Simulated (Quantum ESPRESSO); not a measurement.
Input of a Quantum ESPRESSO 7.5 run:

run.py

```python
import numpy as np
from ase.calculators.espresso import Espresso, EspressoProfile
from ase.io import read

atoms = read('POSCAR')

input_data = {
    'control': {'calculation': 'scf', 'prefix': 'pwscf', 'outdir': './tmp', 'tprnfor': True, 'tstress': True, 'disk_io': 'nowf'},
    'system': {'ecutwfc': 40.0, 'nbnd': 6, 'input_dft': 'revpbe', 'occupations': 'smearing', 'smearing': 'fd', 'degauss': 0.00367493},
    'electrons': {'conv_thr': 2e-10, 'electron_maxstep': 120, 'mixing_beta': 0.5},
}
pseudopotentials = {'Al': 'Al.upf'}
profile = EspressoProfile(command='pw.x', pseudo_dir='pseudo')
dft = Espresso(profile=profile, input_data=input_data, pseudopotentials=pseudopotentials, kpts=(11, 11, 11), koffset=(0, 0, 0))
from ase.calculators.mixing import SumCalculator
from dftd4.ase import DFTD4
d4 = DFTD4(method='revpbe')
atoms.calc = SumCalculator([dft, d4])

from ase.eos import EquationOfState
from ase.units import GPa
cell, v, e = atoms.cell.copy(), [], []
for x in [0.94, 0.96, 0.98, 1.0, 1.02, 1.04, 1.06]:
    atoms.set_cell(cell * x ** (1 / 3), scale_atoms=True)
    v.append(atoms.get_volume() / len(atoms))
    e.append(atoms.get_potential_energy() / len(atoms))
    print(f'V {v[-1]:.6f} A^3/atom  E {e[-1]:.8f} eV/atom')
v0, e0, b0 = EquationOfState(v, e, eos='birchmurnaghan').fit()
print(f'V0 {v0:.5f} A^3/atom  E0 {e0:.6f} eV/atom  B0 {b0 / GPa:.2f} GPa')
```

POSCAR

```
Al
1.0
    0.0000000000      2.0248050000      2.0248050000
    2.0248050000      0.0000000000      2.0248050000
    2.0248050000      2.0248050000      0.0000000000
Al
1
Direct
    0.0000000000      0.0000000000      0.0000000000
```

Potentials or basis: PseudoDojo 0.4.1 SR PBE standard.

Run with:

```bash
$ OMP_NUM_THREADS=1 python run.py
```

Predict the equilibrium volume.

15.41 Å³/atom (rough: see the caveat).

Estimate the bulk modulus.

93 GPa (rough).

Energy against volume, from the lowest point:
| volume (Å³/atom) | energy (meV/atom) |
| --- | --- |
| 15.607 | 0.00 |
| 15.939 | 4.27 |
| 16.271 | 12.00 |
| 16.603 | 22.79 |
| 16.935 | 36.32 |
| 17.267 | 52.29 |
| 17.599 | 70.38 |

Caveat: the potentials were made for another functional, which shifts forces and pressure; the minimum lies near or beyond the end of the volumes run.

The revPBE+D4 equation of state behind this took 24 s on one thread of Arm Neoverse V1. The host was shared with other jobs, which can slow a run.
